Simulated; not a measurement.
Runs of the program on PtSe2 (Sudovikovite). It takes space group P-3m1 (No. 164, trigonal). Conventional cell: a = 3.724 Å, b = 3.724 Å, c = 5.062 Å, α = 90.00°, β = 90.00°, γ = 120.00°. Pt (site symmetry -3m) has 6 Se at 2.49 Å as nearest neighbours. Se (site symmetry 3m) has 3 Pt at 2.49 Å as nearest neighbours.

```tsv
task	level	potentials or basis	spin	U	cell	k mesh	cutoff (eV)	smearing	start of the occupations	double counting	hubbard projectors	search for lower states	basis error allowed	other keys	gap on the mesh (eV)	pressure (GPa)	largest force (eV/Å)
density of states	r2SCAN+D4+U	all-electron LAPW, scalar-relativistic	off	Pt d U = 2 eV	volume scaled by 0.88	-	381	tetrahedron	auto	amf	ortho-atomic	-	0.0005 eV/atom	-	none	(b)	(a)
single point	LDA+U	all-electron LAPW, inner shells corrected to Dirac's equation	off	Pt d U = 5 eV	volume scaled by 0.88	8 × 8 × 5	353	tetrahedron	auto	fll	atomic	-	0.001 eV/atom	-	none	21.2	2.00
elastic constants	r2SCAN+U	all-electron LAPW, inner shells corrected to Dirac's equation	off	Pt d U = 4 eV	as given	6 × 6 × 4	342	gaussian 0.05 eV	auto	fll	atomic	-	0.001 eV/atom	-	none	2.7	-
relaxation of the atoms	PBE-PBEsol	all-electron LAPW, inner shells corrected to Dirac's equation	collinear, random start	-	atoms relaxed from: atoms moved at random	6 × 6 × 4	-	methfessel-paxton 0.01 eV	-	-	-	off	0.003 eV/atom	hamiltonian.pseudopotentials.lapw.basis_error = 0.003	-	5.2	0.01
single point	PBE	all-electron LAPW, scalar-relativistic	off	-	as given	6 × 6 × 4	292	fermi-dirac 0.03 eV	-	-	-	-	0.002 eV/atom	-	none	7.4	0.56
```

Problem. Fill in the values left out.

Solution. (a) 2.37; (b) 28.7.

Caveats: U is the effective U less J, on atomic orbitals that reach past the spheres (some runs); U without spin polarisation on a metal has little footing (some runs); with tetrahedron occupations forces and stress needn't match the slope of the energy (some runs); the k mesh is thin for a metal, which can move the energy by tens of meV per atom (some runs); the program warned that the printed levels may be off, so bands, gaps and densities of states are rough (some runs); pairwise dispersion overbinds metals, which lowers pressure and volume (some runs); a metal's response needs a denser mesh (some runs).

A k mesh can miss the band edges, and the runs leave out spin-orbit coupling on Pt, Se.

A gap of «none» marks a metal or a gap under the smearing width.

The runs don't all hold the same shells in valence.

Timing: 5 timed runs behind this (inputs of 3 atoms) needed 9.4 s to 18 min of wall time each (median 52 s), on 2 threads of Arm Neoverse V2. For example: PBE single point, 9.4 s; LDA+U single point, 22 s; r2SCAN+U elastic-constant run, 12 min; PBE-PBEsol relaxation, 18 min. Launch command: `dft run input.yaml --threads 2 --pin off --max-ram 6144MiB --backend cpu --events-out ev --progress --plain --runs-dir out`. The times give a sense of scale, and aren't a controlled comparison. The hosts were shared, so the times are rough. The program was a development build.
